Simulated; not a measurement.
# MoP (Pm): a series of runs

One crystal, MoP, is run at these levels: PBE; tasks: single point.

Everything below comes from runs of the program. Logs are shortened: lines on timing, memory, paths and dates and some standing lists are left out, and cuts for length are marked.

**1. The cell of the first run**

The structure is monoclinic, space group Pm (No. 6). The conventional cell has a = 3.209 Å, b = 3.191 Å, c = 3.223 Å, α = 90.00°, β = 119.57°, γ = 90.00°. Around Mo (site symmetry m) lie 6 P at 2.45 to 2.46 Å. P (site symmetry m) has 6 Mo at 2.45 to 2.46 Å as nearest neighbours.

**2. Single point, PBE (strained by +1 %)**

The input, input.yaml:

```yaml
crystal:
  lattice:
    - [3.223, 0.016115, 0.0]
    - [-1.5975440006, 2.7831423764, 0.0]
    - [0.0, 0.0, 3.191]
  atoms:
    - { symbol: Mo, position: [0.0, 0.0, 0.0] }
    - { symbol: P, position: [0.3333333333, 0.6666666667, 0.5] }
hamiltonian:
  xc: pbe
  pseudopotentials: { kind: paw }
kpoints:
  mp_grid: { grid: [10, 10, 8] }
scf:
  occupations: { method: fermi_dirac, width: 0.05 }
output:
  forces: true
  stress: true
  eigenvalues: true
```

Potentials or basis: built-in PAW.

Command:

```sh
> dft run input.yaml --threads 2 --pin off --max-ram 5632MiB --backend cpu --events-out ev --progress --plain --runs-dir out
```

The log of the run:

```text
Warning: RAYON_NUM_THREADS=2 ignored (pool sized by the plan → 2); use --threads N
Engine: dft, aarch64-unknown-linux-gnu
Pseudopotentials: kind: paw
Pseudopotential: Mo, paw, valence charge 14, recommended cutoff 420 eV (normal), Mo.paw
Pseudopotential: P, paw, valence charge 5, recommended cutoff 420 eV (normal), P.paw
Functional definition: PBE
  parameter kappa = 0.804
  parameter beta = 0.06672455060314922
  exchange = pbe_x(kappa = kappa, mu = beta*pi^2/3)
  correlation = pbe_c(beta = beta)
Crystal: 2 atoms, lattice volume = 28.706 Å³
Basis set: ecut = 420 eV, 563 PW (Γ), exchange–correlation on 48×48×48 points (8 copies of the dense FFT grid, shifted against one another)
Bands: 14, of which v1, the nominal top of the filled ones, is band 10 counted from 1 (9 counted from 0)
Symmetry: 2 space group operations
Space group: Pm (ITA 6), of the structure as read, at distance tolerance 3.1e-5 Å
k-points: 260 of 800 (time reversal used)
Non-local potential: Mo, projectors of the file, l = 0: 3, l = 1: 2, l = 2: 2, l = 3: 1
Non-local potential: P, projectors of the file, l = 0: 2, l = 1: 2, l = 2: 2
PAW form: soft (Blöchl's): semilocal exchange-correlation on the pseudo side does not see the compensation charge
PAW one-centre angular grid: Mo, 590 points (default); XC on 64 Gauss nodes
PAW one-centre angular grid: P, 110 points (default); XC on 64 Gauss nodes
Initial density: superposition of atomic densities (neutral atoms: chi_scale 0, normalization atom), corrected by the library's trained network
Initial wavefunctions: pseudopotential atomic-orbital guess
Functional: x = pbe(κ = 0.804, μ = 0.2195149727645171), c = pbe(β = 0.06672455060314922)
SCF iter   1: F=—  HF=-5713.070988 eV  |F-HF|=—  |Δ(HF+E_count)|=         —  Δρ=6.50e-3  dr2=4.41e-3  ethr=1.77e-3  ⟨swp⟩=5.5  Hψ=21548  notcnv=0
preconditioner: auto → none  [metal: Δε(μ)=0.016 eV  Ē_g=8.828 eV  σ=0.050 eV  W_gap=0.08  n_scr=8 (ndim 8)  ℏωp=23.0 eV  f_vac=0.000  D(μ)=0.49/eV (n_scr^D=0)  sad-step TF]
SCF iter   2: F=—  HF=-5713.072286 eV  |F-HF|=—  |Δ(HF+E_count)|=   1.30e-3  Δρ=3.86e-3  dr2=1.85e-3  ethr=2.32e-5  ⟨swp⟩=1.1  Hψ=5762  notcnv=0
SCF iter   3: F=—  HF=-5713.073011 eV  |F-HF|=—  |Δ(HF+E_count)|=   7.25e-4  Δρ=2.80e-4  dr2=1.35e-5  ethr=9.74e-6  ⟨swp⟩=2.1  Hψ=4965  notcnv=0
SCF iter   4: F=—  HF=-5713.073012 eV  |F-HF|=—  |Δ(HF+E_count)|=   2.25e-7  Δρ=6.08e-5  dr2=5.60e-7  ethr=7.13e-8  ⟨swp⟩=2.0  Hψ=5823  notcnv=0
iter 5 did not close the SCF: its close was put off for the readings that it lacked (scf_convergence_deferred on its scf_iter line)
SCF iter   5: F=-5713.073012 eV  HF=-5713.073012 eV  |F-HF|=1.12e-9  |Δ(HF+E_count)|=   2.48e-7  Δρ=1.24e-5  dr2=2.99e-8  ethr=2.95e-9  ⟨swp⟩=2.8  Hψ=5903  notcnv=0
SCF iter   6: F=-5713.073012 eV  HF=-5713.073012 eV  |F-HF|=5.34e-10  |Δ(HF+E_count)|=   6.89e-9  Δρ=2.52e-6  dr2=1.36e-9  ethr=1.57e-10  ⟨swp⟩=2.5  Hψ=12958  notcnv=0
SCF 1 converged in 6 iterations: F = -5713.073012 eV  dr2 = 1.36e-9
SCF converged after 6 iterations
Free energy (F): -5713.073012 eV
Harris-Foulkes:  -5713.073012 eV  (|F-HF|=5.34e-10)
Internal energy: -5713.068757 eV  (E = F + TS)
E sigma→0 (E₀):  -5713.070884 eV
Entropy (-TS):   -0.004255 eV (-2.128 meV/atom)
Fermi energy:    17.250779 eV
--- Per-component energies (eV) ---
  E_band       = -62.572762
  E_kinetic    = 517.455382
  E_local      = -1025.545169  (includes V_loc(G=0)·N_el)
  E_nonlocal   = 176.319229
  E_hartree    = 357.089438
  E_xc         = -247.549203
  E_vxc        = -293.278725  (∫ρ·V_xc dr)
  E_paw        = -3770.836067  (= ΣΔE_a)
  E_vpaw       = -151.702935  (= ΣTr[D̂ρ^β])
  E_aug_tail   = 0.000052  (compensation charges beyond the density's cutoff)
  E_ewald      = -1720.002419
  E_smearing   = -0.004255  (= −TS)
  E_closure    = 0.000000  (closes the sum)
  Σ components = -5713.073012   (vs F -5713.073012, Δ=0.00e0)
--- Forces (eV/Å), atoms counted from 1 ---
  atom   1  Mo    -0.07406854     0.00084908     0.00000000
  atom   2  P      0.07405766    -0.00081864     0.00000000
  max |Σ_I F_I| component: 3.04e-5 eV/Å
--- Stress (GPa, compression-positive) ---
        2.789418      -1.402849       0.000000
       -1.402849       2.802419       0.000000
        0.000000       0.000000       2.145875
  P = ⅓ Tr σ = 2.5792 GPa (25.792 kbar)
--- Band table (eV; the first three rows and the last of 260) ---
  k-point 0: bands = ["-43.9310", "-18.0871", "-17.8755", "-17.8662", "3.3336", "13.0848", "13.9034", "14.0238", "16.5494", "17.5257", "17.5451", "21.3397", "21.4387", "22.8169"]
  k-point 1: bands = ["-43.9281", "-18.1310", "-17.8717", "-17.8624", "3.5852", "12.7523", "14.0217", "14.1384", "16.4872", "16.9446", "16.9798", "21.7298", "21.8116", "23.0246"]
  k-point 2: bands = ["-43.9211", "-18.2356", "-17.8626", "-17.8533", "4.2825", "11.6261", "14.3181", "14.4191", "16.0217", "16.0810", "16.9506", "21.4785", "21.5713", "23.5664"]
  k-point 259: bands = ["-43.8788", "-18.3025", "-18.1659", "-17.9281", "6.1864", "11.1257", "11.9748", "12.7719", "16.2705", "18.7184", "19.1179", "20.7890", "22.3685", "23.4366"]
```

It took 5.2 s on 2 threads of Arm Neoverse V1, shared host; peak memory 0.35 GiB.

What came out:

```
Free energy            : -5713.0730 eV
Pressure               : 2.6 GPa
Largest force          : 0.074 eV/Å
Band gap on the k mesh : none (metal or under the smearing width)
```

Forces in eV/Å, atoms in the order of the input:
```
Mo  -0.074  0.001  0.000
P    0.074 -0.001  0.000
```

Stress tensor (GPa, compression positive):
```
 2.79 -1.40  0.00
-1.40  2.80  0.00
 0.00  0.00  2.15
```

**3. Single point, PBE (strained by -1 %)**

input.yaml, as its differences from that of step 2:

```diff
@@ -2,4 +2,4 @@
   lattice:
-    - [3.223, 0.016115, 0.0]
-    - [-1.5975440006, 2.7831423764, 0.0]
+    - [3.223, -0.016115, 0.0]
+    - [-1.6254559994, 2.7992573764, 0.0]
     - [0.0, 0.0, 3.191]
@@ -19 +19,5 @@
   eigenvalues: true
+  write_density: true
+  write_potential: true
+  elf: true
+  volumetric_format: npy
```

Potentials or basis: built-in PAW.

Command:

```sh
> dft run input.yaml --threads 2 --pin off --max-ram 5632MiB --backend cpu --events-out ev --progress --plain --runs-dir out
```

The log of the run:

```text
Warning: RAYON_NUM_THREADS=2 ignored (pool sized by the plan → 2); use --threads N
Engine: dft, aarch64-unknown-linux-gnu
Pseudopotentials: kind: paw
Pseudopotential: Mo, paw, valence charge 14, recommended cutoff 420 eV (normal), Mo.paw
Pseudopotential: P, paw, valence charge 5, recommended cutoff 420 eV (normal), P.paw
Functional definition: PBE
  parameter kappa = 0.804
  parameter beta = 0.06672455060314922
  exchange = pbe_x(kappa = kappa, mu = beta*pi^2/3)
  correlation = pbe_c(beta = beta)
Crystal: 2 atoms, lattice volume = 28.706 Å³
Basis set: ecut = 420 eV, 563 PW (Γ), exchange–correlation on 48×48×48 points (8 copies of the dense FFT grid, shifted against one another)
Bands: 14, of which v1, the nominal top of the filled ones, is band 10 counted from 1 (9 counted from 0)
Symmetry: 2 space group operations
Space group: Pm (ITA 6), of the structure as read, at distance tolerance 3.1e-5 Å
k-points: 260 of 800 (time reversal used)
Non-local potential: Mo, projectors of the file, l = 0: 3, l = 1: 2, l = 2: 2, l = 3: 1
Non-local potential: P, projectors of the file, l = 0: 2, l = 1: 2, l = 2: 2
PAW form: soft (Blöchl's): semilocal exchange-correlation on the pseudo side does not see the compensation charge
PAW one-centre angular grid: Mo, 590 points (default); XC on 64 Gauss nodes
PAW one-centre angular grid: P, 110 points (default); XC on 64 Gauss nodes
Initial density: superposition of atomic densities (neutral atoms: chi_scale 0, normalization atom), corrected by the library's trained network
Initial wavefunctions: pseudopotential atomic-orbital guess
Functional: x = pbe(κ = 0.804, μ = 0.2195149727645171), c = pbe(β = 0.06672455060314922)
SCF iter   1: F=—  HF=-5713.071005 eV  |F-HF|=—  |Δ(HF+E_count)|=         —  Δρ=6.50e-3  dr2=4.39e-3  ethr=1.77e-3  ⟨swp⟩=5.4  Hψ=21532  notcnv=0
preconditioner: auto → none  [metal: Δε(μ)=0.016 eV  Ē_g=8.828 eV  σ=0.050 eV  W_gap=0.08  n_scr=8 (ndim 8)  ℏωp=23.0 eV  f_vac=0.000  D(μ)=0.49/eV (n_scr^D=0)  sad-step TF]
SCF iter   2: F=—  HF=-5713.072288 eV  |F-HF|=—  |Δ(HF+E_count)|=   1.28e-3  Δρ=3.86e-3  dr2=1.85e-3  ethr=2.31e-5  ⟨swp⟩=1.1  Hψ=5754  notcnv=0
SCF iter   3: F=—  HF=-5713.073013 eV  |F-HF|=—  |Δ(HF+E_count)|=   7.25e-4  Δρ=2.89e-4  dr2=1.48e-5  ethr=9.75e-6  ⟨swp⟩=2.1  Hψ=4962  notcnv=0
SCF iter   4: F=—  HF=-5713.073012 eV  |F-HF|=—  |Δ(HF+E_count)|=   1.03e-6  Δρ=6.23e-5  dr2=5.63e-7  ethr=7.79e-8  ⟨swp⟩=2.0  Hψ=5815  notcnv=0
iter 5 did not close the SCF: its close was put off for the readings that it lacked (scf_convergence_deferred on its scf_iter line)
SCF iter   5: F=-5713.073012 eV  HF=-5713.073012 eV  |F-HF|=1.14e-9  |Δ(HF+E_count)|=   2.70e-7  Δρ=1.24e-5  dr2=2.94e-8  ethr=2.96e-9  ⟨swp⟩=2.8  Hψ=5895  notcnv=0
SCF iter   6: F=-5713.073012 eV  HF=-5713.073012 eV  |F-HF|=5.54e-10  |Δ(HF+E_count)|=   6.60e-9  Δρ=2.54e-6  dr2=1.38e-9  ethr=1.54e-10  ⟨swp⟩=5.7  Hψ=20195  notcnv=0
SCF 1 converged in 6 iterations: F = -5713.073012 eV  dr2 = 1.38e-9
SCF converged after 6 iterations
Free energy (F): -5713.073012 eV
Harris-Foulkes:  -5713.073012 eV  (|F-HF|=5.54e-10)
Internal energy: -5713.068757 eV  (E = F + TS)
E sigma→0 (E₀):  -5713.070884 eV
Entropy (-TS):   -0.004255 eV (-2.128 meV/atom)
Fermi energy:    17.250779 eV
--- Per-component energies (eV) ---
  E_band       = -62.572757
  E_kinetic    = 517.455377
  E_local      = -1025.545160  (includes V_loc(G=0)·N_el)
  E_nonlocal   = 176.319225
  E_hartree    = 357.089435
  E_xc         = -247.549202
  E_vxc        = -293.278725  (∫ρ·V_xc dr)
  E_paw        = -3770.836065  (= ΣΔE_a)
  E_vpaw       = -151.702932  (= ΣTr[D̂ρ^β])
  E_aug_tail   = 0.000052  (compensation charges beyond the density's cutoff)
  E_ewald      = -1720.002419
  E_smearing   = -0.004255  (= −TS)
  E_closure    = 0.000000  (closes the sum)
  Σ components = -5713.073012   (vs F -5713.073012, Δ=0.00e0)
--- Forces (eV/Å), atoms counted from 1 ---
  atom   1  Mo     0.07407357     0.00083505     0.00000000
  atom   2  P     -0.07404950    -0.00082590     0.00000000
  max |Σ_I F_I| component: 2.41e-5 eV/Å
--- Stress (GPa, compression-positive) ---
        2.789469       1.402768       0.000000
        1.402768       2.802328       0.000000
        0.000000       0.000000       2.145892
  P = ⅓ Tr σ = 2.5792 GPa (25.792 kbar)
--- Band table (eV; the first three rows and the last of 260) ---
  k-point 0: bands = ["-43.9310", "-18.0871", "-17.8755", "-17.8662", "3.3336", "13.0848", "13.9034", "14.0238", "16.5494", "17.5257", "17.5451", "21.3397", "21.4387", "22.8169"]
  k-point 1: bands = ["-43.9281", "-18.1310", "-17.8717", "-17.8624", "3.5852", "12.7523", "14.0217", "14.1384", "16.4872", "16.9446", "16.9798", "21.7298", "21.8116", "23.0246"]
  k-point 2: bands = ["-43.9211", "-18.2356", "-17.8625", "-17.8533", "4.2825", "11.6261", "14.3181", "14.4191", "16.0217", "16.0810", "16.9506", "21.4785", "21.5713", "23.5664"]
  k-point 259: bands = ["-43.8806", "-18.3055", "-18.1636", "-17.9141", "6.1441", "11.1310", "11.9750", "12.8910", "16.1761", "18.6798", "19.0989", "20.8374", "22.2800", "23.4416"]
```

v_z.tsv:

```text
# z_ang	v_es[eV]	v_tot[eV]
# format = dft-planar-average/11
# xc	pbe
# density_cutoff_ev	1680
# datasets	Mo=:simpson_from_first_knot:soft	P=:simpson_from_first_knot:soft
# lattice	3.223000000	-0.016115000	0.000000000
# lattice	-1.625455999	2.799257376	0.000000000
# lattice	0.000000000	0.000000000	3.191000000
# sites	2
# site	42	0.000000000	0.000000000	0.000000000
# site	15	-0.009304000	1.860799918	1.595500000
0.000000	-9.901489e-1	-1.494788e1
0.132958	-4.282368e-1	-1.432558e1
0.265917	1.150405e0	-1.256195e1
0.398875	3.464720e0	-9.925370e0
0.531833	6.101537e0	-6.844817e0
0.664792	8.563058e0	-3.892096e0
[... 16 lines left out ...]
2.925083	1.150405e0	-1.256195e1
3.058042	-4.282368e-1	-1.432558e1
```

Wall time 7.5 s (2 threads of Arm Neoverse V1, shared host); peak memory 0.35 GiB.

Results:

* Free energy: -5713.0730 eV
* Pressure: 2.6 GPa
* Largest force: 0.074 eV/Å
* Band gap on the k mesh: none (metal or under the smearing width)

Forces in eV/Å, atoms in the order of the input:
```
Mo   0.074  0.001  0.000
P   -0.074 -0.001  0.000
```

Stress tensor (GPa, compression positive):
```
2.79 1.40 0.00
1.40 2.80 0.00
0.00 0.00 2.15
```

Levels at points of the mesh, in eV from the Fermi level:
| k point | band 6 | band 7 | band 8 | band 9 | band 10 | band 11 | band 12 | band 13 |
| --- | --- | --- | --- | --- | --- | --- | --- | --- |
| (0.00, 0.00, 0.00) | -4.17 | -3.35 | -3.23 | -0.70 | 0.27 | 0.29 | 4.09 | 4.19 |
| (0.00, 0.00, -0.50) | -7.82 | -2.73 | -2.69 | -1.72 | -1.60 | 1.34 | 2.88 | 3.01 |
| (0.00, -0.50, 0.00) | -7.24 | -3.93 | -3.72 | -1.26 | -0.41 | 1.73 | 2.38 | 4.65 |
| (0.00, -0.50, -0.50) | -6.12 | -5.28 | -4.42 | -1.03 | 1.44 | 1.86 | 3.56 | 5.07 |
| (-0.50, 0.00, 0.00) | -7.23 | -3.93 | -3.71 | -1.32 | -0.44 | 1.72 | 2.39 | 4.64 |
| (-0.50, 0.00, -0.50) | -6.13 | -5.28 | -4.48 | -0.98 | 1.47 | 1.87 | 3.54 | 5.12 |
| (-0.50, -0.50, 0.00) | -7.25 | -3.93 | -3.73 | -1.20 | -0.39 | 1.74 | 2.37 | 4.66 |
| (-0.50, -0.50, -0.50) | -6.12 | -5.28 | -4.36 | -1.07 | 1.43 | 1.85 | 3.59 | 5.03 |
